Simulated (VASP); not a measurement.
Cu3Pt:

```
CELL_PARAMETERS angstrom
3.72543 0.00000 0.00000
0.00000 3.72543 0.00000
0.00000 0.00000 3.72543
ATOMIC_POSITIONS crystal
Cu 0.00000 0.50000 0.50000
Cu 0.50000 0.00000 0.50000
Cu 0.50000 0.50000 0.00000
Pt 0.00000 0.00000 0.00000
```

| Quantity | Value |
| --- | --- |
| Program | VASP 6.6.1 |
| Task | relaxation of cell and atoms |
| Functional | r2SCAN |
| Potentials or basis | VASP PAW PBE potentials, release 64 (Cu, Pt) |
| Cutoff | 600 eV |
| k mesh | 6 × 6 × 6 |
| Occupations | fermi-dirac, width 0.02 eV |
| Spin | no spin polarisation |

At the start: pressure -5.6 GPa; volume 12.93 Å³/atom.

Problem. Where does the relaxation end?

Solution. Over 4 steps the energy falls by 6.9 meV/atom and the volume is 12.53 Å³/atom (-3.1 %); space group Pm-3m (No. 221, to 0.05 Å).

The path:
```
step  energy change (eV)  largest force (eV/Å)  pressure (GPa)  volume (Å³)
   1              0.0000                0.0000           -5.62        51.70
   2              0.0106                0.0000            7.30        48.38
   3             -0.0278                0.0000           -0.09        50.15
   4             -0.0278                0.0000           -0.03        50.11
```

Final structure:
```yaml
crystal:
  lattice:
    - [3.68683, 0.00000, 0.00000]
    - [0.00000, 3.68683, 0.00000]
    - [0.00000, 0.00000, 3.68683]
  atoms:
    - { symbol: Cu, position: [0.00000, 0.50000, 0.50000] }
    - { symbol: Cu, position: [0.50000, 0.00000, 0.50000] }
    - { symbol: Cu, position: [0.50000, 0.50000, 0.00000] }
    - { symbol: Pt, position: [0.00000, 0.00000, 0.00000] }
```

Caveat: the PAW data sets were made with another functional, which shifts forces and pressure a little.

Cost: the r2SCAN cell relaxation behind this (4 atoms in its input) took 3 min of wall time on one MPI rank of Intel Xeon 6975P-C (Granite Rapids). Command: `mpirun -np 1 vasp_std > vasp.out`. The host was shared with other jobs.
